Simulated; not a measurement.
# LaHg: the cost of one run

Program: an electronic-structure code. Level of theory: DFT PBE, scalar-relativistic. These are calculated values, not measurements.

## 1. Starting point

It takes space group Pm-3m (No. 221, cubic). The conventional cell has a = 3.837 Å, b = 3.837 Å, c = 3.837 Å, α = 90.00°, β = 90.00°, γ = 90.00°. Around La (site symmetry m-3m) lie 8 Hg at 3.32 Å. Hg (site symmetry m-3m) is surrounded by 8 La at 3.32 Å.

As a file:

```
La Hg
1.0
     3.83700    0.00000    0.00000
     0.00000    3.83700    0.00000
     0.00000    0.00000    3.83700
La Hg
1 1
Cartesian
  1.9185 1.9185 1.9185
  0.0000 0.0000 0.0000
```

Atoms are numbered in the order of the input: La1, Hg2.

## 2. The deformed structure

Space group Pm-3m before, R-3m after.

## 3. All-electron LAPW

input.yaml

```yaml
crystal:
  lattice:
    - [3.837, 0.0287775, 0.0287775]
    - [0.0287775, 3.837, 0.0287775]
    - [0.0287775, 0.0287775, 3.837]
  atoms:
    - { symbol: La, position: [0.5, 0.5, 0.5] }
    - { symbol: Hg, position: [0.0, 0.0, 0.0] }
kpoints:
  mp_grid: { grid: [11, 11, 11] }
scf:
  occupations: { method: fermi_dirac, width: 0.08 }
hamiltonian:
  xc: pbe
  pseudopotentials: { kind: all_electron, lapw: { basis_error: 0.001 } }
output:
  forces: true
  stress: true
  eigenvalues: true
```

Command:

```sh
$ dft run input.yaml --threads 1 --pin off --max-ram 2048MiB --backend cpu --events-out ev --progress --plain --runs-dir out
```

Q: Estimate wall time and peak memory on 1 thread of Arm Neoverse V1, shared host.

About 65 s, with a peak of 0.58 GiB.
